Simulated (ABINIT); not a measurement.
The system is ScF3.

```xyz
4
Lattice="4.0125 0.0000 0.0000 0.0000 4.0125 0.0000 0.0000 0.0000 4.0125" Properties=species:S:1:pos:R:3 pbc="T T T"
Sc    0.0000    0.0000    0.0000
F     0.0000    0.0000    2.0062
F     0.0000    2.0062    0.0000
F     2.0062    0.0000    0.0000
```

Base run:

```yaml
Program: ABINIT 10.8.3 (patched build)
Functional: AM05
Potentials_or_basis: JTH PAW PBE v2.0
Cutoff: 626 eV
k_mesh: 7 × 7 × 7
Occupations: fermi-dirac, width 0.05 eV
Spin: no spin polarisation
```

Its results: band gap on the k mesh 6.31 eV, indirect (least direct gap 6.81 eV); pressure 1.7 GPa.

After a change of settings the same cell gave: band gap on the k mesh 6.37 eV, indirect (least direct gap 6.86 eV); pressure 5.2 GPa. Which change was it?
A. functional from AM05 to SOGGA
B. functional from AM05 to BLYP
C. functional from AM05 to PBEsol; k mesh from 7 × 7 × 7 to 3 × 3 × 3
D. functional from AM05 to PBEsol; k mesh from 7 × 7 × 7 to 4 × 4 × 4

B.

BLYP binds less tightly than AM05, so the same cell stands under more pressure.

Caveats: the PAW data sets were made with another functional, which shifts forces and pressure a little; the atomic spheres overlap.

Run times: 14 timed runs behind this (inputs of 4 atoms) took 19 s to 2.1 min of wall time each (median 87 s), on one thread of Arm Neoverse V2. For example: PBE single point (2 runs), 19 to 67 s each; PBE band structure, 84 s; AM05 band structure, 1.8 min; BLYP band structure, 1.9 min. Each time covers all that its run computed. The hosts were shared, so the times are rough.
